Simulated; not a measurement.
SrC2 under changes of volume

One of the cells (19.089 Å³/atom); the others are scaled copies at fixed shape and fractional positions:

```
Sr C
1.0
    -2.05715    2.05715    3.38300
     2.05715   -2.05715    3.38300
     2.05715    2.05715   -3.38300
Sr C
1 2
Direct
  0.00000 0.00000 0.00000
  0.58800 0.58800 0.00000
  0.41200 0.41200 0.00000
```

* Program: an electronic-structure code
* Functional: r2SCAN
* Potentials or basis: built-in PAW
* Cutoff: 500 eV (not typed: the program's choice for these potentials)
* k mesh: 9 × 9 × 9
* Occupations: fermi-dirac, width 0.05 eV
* Spin: no spin polarisation

```csv
volume (Å³/atom),energy over the lowest point (meV/atom),pressure (GPa),gap on the mesh (eV),largest force (eV/Å)
17.943,?,?,?,?
18.325,61.78,10.3,2.25,7.684
18.707,40.06,8.0,2.28,6.791
19.089,23.46,6.0,2.31,5.948
19.470,11.51,4.1,2.33,5.152
19.852,3.82,2.4,2.36,4.398
20.234,0.00,0.8,2.38,3.686
```

What does the run at 17.943 Å³/atom give?

Energy over the lowest point 89.10 meV/atom; pressure 12.7 GPa; gap on the mesh 2.22 eV; largest force 8.629 eV/Å.

Worked out: A Birch-Murnaghan fit of order 3 (a polynomial in V^(-2/3)) to the other rows has its minimum at 20.45 Å³/atom, just outside them, with B0 = V·E''(V) = 76 GPa and B' = 3.7 at fixed shape and positions, which overstates the stiffness. It gives 89.08 meV/atom at 17.943 Å³/atom, against the run's 89.10, and -dE/dV = 12.7 GPa, against 12.7. A straight line through the other rows of the gap, of slope 1.31 eV per unit of ln V, extrapolates to 2.22 eV, against the run's 2.22.

Energies are extrapolated to zero smearing.

Caveats: odd divisions of the mesh miss points on the zone boundary, where band edges often lie, so the gap on the mesh can be too wide; the PAW data sets come from PBE, with cores solved anew for the run's functional, which leaves a small shift of forces and pressure; forces of over 1 eV/Å show positions far from the minimum, so gaps and moduli don't describe the material at rest.

A mesh can miss the band edges. Spin-orbit coupling on Sr is left out.

Run times: 7 timed runs behind this (r2SCAN single point; inputs of 3 atoms) took 4.9 to 6 s of wall time each (median 5.6 s), on 2 threads of Arm Neoverse V1. Launch command: `dft run input.yaml --threads 2 --pin off --max-ram 5632MiB --backend cpu --events-out ev --progress --plain --runs-dir out`. The hosts were shared with other jobs. The program was a development build.
